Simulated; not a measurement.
## NaCaAsO4: do the settings matter for the field gradients?

Cell: a measured structure from the Crystallography Open Database (COD), taken as it stands.

```cif
data_NaCaAsO4
_symmetry_space_group_name_H-M 'Pnma'
_symmetry_Int_Tables_number 62
_cell_length_a 11.4860
_cell_length_b 6.6615
_cell_length_c 5.2406
_cell_angle_alpha 90.000
_cell_angle_beta 90.000
_cell_angle_gamma 90.000
loop_
_atom_site_label
_atom_site_type_symbol
_atom_site_symmetry_multiplicity
_atom_site_Wyckoff_symbol
_atom_site_fract_x
_atom_site_fract_y
_atom_site_fract_z
Na Na 4 b 0.5000 0.5000 0.0000
Ca Ca 4 c 0.2806 0.2500 0.4934
As As 4 c 0.5980 0.2500 0.5687
O13 O 4 c 0.4611 0.2500 0.6849
O17 O 4 c 0.6038 0.2500 0.2482
O21 O 8 d 0.6677 0.0513 0.7038
```

One atom of each set is listed.

Reference run. The numbers come from a DFT calculation (PBE, plane waves and PAW, scalar-relativistic, 420 eV cutoff, Γ-centred 2×3×4 k-points, Fermi–Dirac smearing 0.02 eV).

Problem. The input is changed as follows: `hamiltonian.xc`: pbe → rpbe. What happens to V_zz (10²¹ V/m²) and η?

Solution. 

```
site  V_zz reference  η reference  V_zz changed  η changed
  Na            1.05         0.60          1.13       0.61
  Ca            2.88         0.03          2.87       0.02
  As           -2.65         0.84         -2.68       0.83
 O13           12.21         0.05         12.32       0.06
 O17           12.82         0.07         12.92       0.08
 O21           11.51         0.03         11.60       0.04
```

The largest change of V_zz is on O13, from 12.21 to 12.32. In per cent, |V_zz| changes by +8 on Na, 0 on Ca, +1 on As, +1 on O (all sites that start above 0.5). Its pressure is 8 GPa, against 4 GPa in the reference run. SCF iterations: 7 and 8.

On the reference run: The largest force is 0.8 eV/Å, so the atoms aren't at the calculated equilibrium and relaxing them would move these values.

Timing: of two timed runs behind this (inputs of 28 atoms), the shorter needed 71 s of wall time and the longer 77 s, on one thread of Intel Xeon Platinum 8488C (Sapphire Rapids). Launch command: `dft run input.yaml --threads 1 --pin off --max-ram 3072MiB --backend cpu --events-out ev --progress --plain --runs-dir out`. The hosts were shared, so the times are rough. The program was a development build.
